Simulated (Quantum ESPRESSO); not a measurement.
SnS2 (Berndtite-2T) under changes of volume

One of the cells (22.432 Å³/atom); the others are scaled copies at fixed shape and fractional positions:

```
Sn S
1.0
     3.63900    0.00000    0.00000
    -1.81950    3.15147    0.00000
     0.00000    0.00000    5.86800
Sn S
1 2
Cartesian
  0.0000 0.0000 0.0000
  1.8195 1.0505 4.4010
  0.0000 2.1010 1.4670
```

| Quantity | Value |
| --- | --- |
| Program | Quantum ESPRESSO 7.5 |
| Functional | LDA |
| Potentials or basis | PseudoDojo 0.4.1 SR LDA stringent |
| Cutoff | 1170 eV |
| Density cutoff | 4680 eV |
| k mesh | 8 × 8 × 5 |
| Occupations | fermi-dirac, width 0.05 eV |
| Spin | no spin polarisation |

```tsv
volume (Å³/atom)	energy over the lowest point (meV/atom)	pressure (GPa)	gap on the mesh (eV)	largest force (eV/Å)
21.086	18.11	4.3	1.40	0.667
21.535	6.48	2.1	1.36	0.429
21.983	0.62	0.2	1.32	0.210
22.432	0.00	-1.6	1.27	0.009
22.880	3.93	-3.1	1.23	0.175
23.329	11.98	-4.5	1.19	0.345
23.778	?	?	?	?
```

Question: What does the run at 23.778 Å³/atom give?

Answer: Energy over the lowest point 23.65 meV/atom; pressure -5.7 GPa; gap on the mesh 1.15 eV; largest force 0.501 eV/Å.

Worked out: A Birch-Murnaghan fit of order 3 (a polynomial in V^(-2/3)) to the other rows has its minimum at 22.27 Å³/atom with B0 = V·E''(V) = 85 GPa and B' = 4.8 at fixed shape and positions, which overstates the stiffness. It gives 23.69 meV/atom at 23.778 Å³/atom, against the run's 23.65, and -dE/dV = -4.8 GPa, against -5.7. A straight line through the other rows of the gap, of slope -2.11 eV per unit of ln V, extrapolates to 1.15 eV, against the run's 1.15.

Energies are extrapolated to zero smearing.

Caveats: spin-orbit coupling is left out, which moves the levels of the heavy elements; an odd mesh through Γ misses points on the zone boundary, where band edges often lie.

Timing: 7 timed runs behind this (LDA single point; inputs of 3 atoms) needed 91 s to 2.2 min of wall time each (median 2.1 min), on one thread of Arm Neoverse V1. Launch command: `OMP_NUM_THREADS=1 pw.x -in pw.in > pw.out`. The hosts were shared with other jobs, which can slow a run.
